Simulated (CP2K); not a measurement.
Here is a CP2K 2026.2 calculation.

Contents of coo_bands.inp:

```
&GLOBAL
  PROJECT coo_bands
  RUN_TYPE ENERGY_FORCE
  PRINT_LEVEL LOW
&END GLOBAL
&FORCE_EVAL
  METHOD QS
  STRESS_TENSOR ANALYTICAL
  &DFT
    BASIS_SET_FILE_NAME BASIS_MOLOPT_UZH
    POTENTIAL_FILE_NAME GTH_POTENTIALS
    UKS T
    MULTIPLICITY 4
    &MGRID
      CUTOFF 850
      REL_CUTOFF 60
      NGRIDS 5
    &END MGRID
    &QS
      METHOD GPW
      EPS_DEFAULT 1.0E-10
    &END QS
    &KPOINTS
      SCHEME MONKHORST-PACK 11 11 11
      GAMMA_CENTERED T
      SYMMETRY T
      SYMMETRY_BACKEND SPGLIB
    &END KPOINTS
    &SCF
      SCF_GUESS ATOMIC
      EPS_SCF 1.0E-6
      MAX_SCF 150
      ADDED_MOS 13 16
      CHOLESKY OFF
      EPS_EIGVAL 1.0E-7
      &DIAGONALIZATION ON
        ALGORITHM STANDARD
      &END DIAGONALIZATION
      &MIXING ON
        METHOD PULAY_MIXING
        ALPHA 0.4
        BETA 1.5
        NBUFFER 6
      &END MIXING
      &SMEAR ON
        METHOD FERMI_DIRAC
        ELECTRONIC_TEMPERATURE [K] 580.226
      &END SMEAR
    &END SCF
    &XC
      &XC_FUNCTIONAL
        &LDA_X
        &END LDA_X
        &LDA_C_PW
        &END LDA_C_PW
      &END XC_FUNCTIONAL
    &END XC
    &PRINT
      &KPOINTS ON
      &END KPOINTS
      &MULLIKEN ON
      &END MULLIKEN
      &MO ON
        ENERGIES T
        OCCUPATION_NUMBERS T
        &EACH
          QS_SCF 0
        &END EACH
        ADD_LAST NUMERIC
      &END MO
      &BAND_STRUCTURE
        FILE_NAME bands.bs
        ADDED_MOS 2
        &KPOINT_SET
          UNITS B_VECTOR
          NPOINTS 8
          SPECIAL_POINT GAMMA 0.00000000 0.00000000 0.00000000
          SPECIAL_POINT X 0.50000000 0.00000000 0.50000000
          SPECIAL_POINT W 0.50000000 0.25000000 0.75000000
          SPECIAL_POINT K 0.37500000 0.37500000 0.75000000
          SPECIAL_POINT GAMMA 0.00000000 0.00000000 0.00000000
          SPECIAL_POINT L 0.50000000 0.50000000 0.50000000
          SPECIAL_POINT U 0.62500000 0.25000000 0.62500000
          SPECIAL_POINT W 0.50000000 0.25000000 0.75000000
          SPECIAL_POINT L 0.50000000 0.50000000 0.50000000
          SPECIAL_POINT K 0.37500000 0.37500000 0.75000000
        &END KPOINT_SET
        &KPOINT_SET
          UNITS B_VECTOR
          NPOINTS 8
          SPECIAL_POINT U 0.62500000 0.25000000 0.62500000
          SPECIAL_POINT X 0.50000000 0.00000000 0.50000000
        &END KPOINT_SET
      &END BAND_STRUCTURE
    &END PRINT
  &END DFT
  &SUBSYS
    &CELL
      ABC 3.0143962082 3.0143962082 3.0143962082
      ALPHA_BETA_GAMMA 60.0000000009 60.0000000003 60.0000000003
      PERIODIC XYZ
    &END CELL
    &COORD
      Co  0.0000000000 0.0000000000 0.0000000000
      O   3.0143962082 1.7403624623 1.2306220988
    &END COORD
    &KIND Co
      BASIS_SET TZVP-MOLOPT-PBE-GTH-q17
      POTENTIAL GTH-PADE-q17
      MAGNETIZATION 2.0
    &END KIND
    &KIND O
      BASIS_SET TZVP-MOLOPT-PBE-GTH-q6
      POTENTIAL GTH-PADE-q6
    &END KIND
    &PRINT
      &ATOMIC_COORDINATES ON
      &END ATOMIC_COORDINATES
      &CELL ON
      &END CELL
      &SYMMETRY ON
      &END SYMMETRY
    &END PRINT
  &END SUBSYS
  &PRINT
    &FORCES ON
    &END FORCES
    &STRESS_TENSOR ON
    &END STRESS_TENSOR
  &END PRINT
&END FORCE_EVAL
```

Potentials or basis: GTH_POTENTIALS Co GTH-PADE-q17, O GTH-PADE-q6; TZVP-MOLOPT-PBE-GTH basis.

The run is started by

```console
$ OMP_NUM_THREADS=1 cp2k.psmp -i coo_bands.inp -o coo_bands.out
```

(1) Estimate the Mulliken charges.

(2) What does it give for the pressure?

Results:

(1) Co +0.85; O -0.85 e.

(2) -18.8 GPa.

Caveat: the basis of atomic orbitals isn't converged, which shifts pressures, moduli and gaps; a cell with one magnetic atom can't hold antiferromagnetic order, which such compounds often take.

Time and hardware: the LDA band structure behind this (2 atoms in its input) took 3.2 min of wall time on one thread of Arm Neoverse V2. The host was shared with other jobs.
